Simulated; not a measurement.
# Property card for Ti3AlC2

All numbers below come from an electronic-structure code, DFT r2SCAN, scalar-relativistic, plane waves, PAW.

Settings: cutoff 500 eV, Γ-centred mesh 12×12×2 on the computed 12-atom cell, Gaussian smearing of 0.10 eV; no spin polarisation.

The structure is relaxed at this level of theory with its symmetry kept. Whether it is the stable form of this composition wasn't checked.

```cif
data_structure
_symmetry_space_group_name_H-M 'P6_3/mmc'
_symmetry_Int_Tables_number 194
_cell_length_a 3.0691
_cell_length_b 3.0691
_cell_length_c 18.6317
_cell_angle_alpha 90.000
_cell_angle_beta 90.000
_cell_angle_gamma 120.000
_cell_volume 151.98
loop_
_atom_site_label
_atom_site_type_symbol
_atom_site_symmetry_multiplicity
_atom_site_Wyckoff_symbol
_atom_site_fract_x
_atom_site_fract_y
_atom_site_fract_z
_atom_site_occupancy
Ti1 Ti 2 a 0.00000 0.00000 0.00000 1
Ti2 Ti 4 f 0.33333 0.66667 0.12710 1
Al1 Al 2 b 0.00000 0.00000 0.25000 1
C1 C 4 f 0.33333 0.66667 0.56942 1
```

```json
{
 "Space group": "P6_3/mmc (No. 194)",
 "Volume per atom": "85.5 bohr³",
 "Formation energy from the elements' standard states (uncorrected)": "-0.891 eV/atom",
 "Generalised Kohn–Sham band gap": "none (metal)",
 "Density of states at the Fermi level": "3.28 states/eV per cell",
 "Löwdin character within 0.5 eV of the Fermi level": "Ti 3d 82 %, Al 3p 9 %",
 "Bulk modulus": "167 GPa",
 "Its pressure derivative": "4.3"
}
```

Run times: 12 of the runs behind this needed 4.1 s to 4.4 min of wall time each (median 3.1 min), on 1 to 4 threads of Intel Xeon at 2.5 GHz (Skylake/Cascade Lake) or virtual AMD Turin (Zen 5), where recorded. Some hosts were shared with other jobs. The program was a development build.
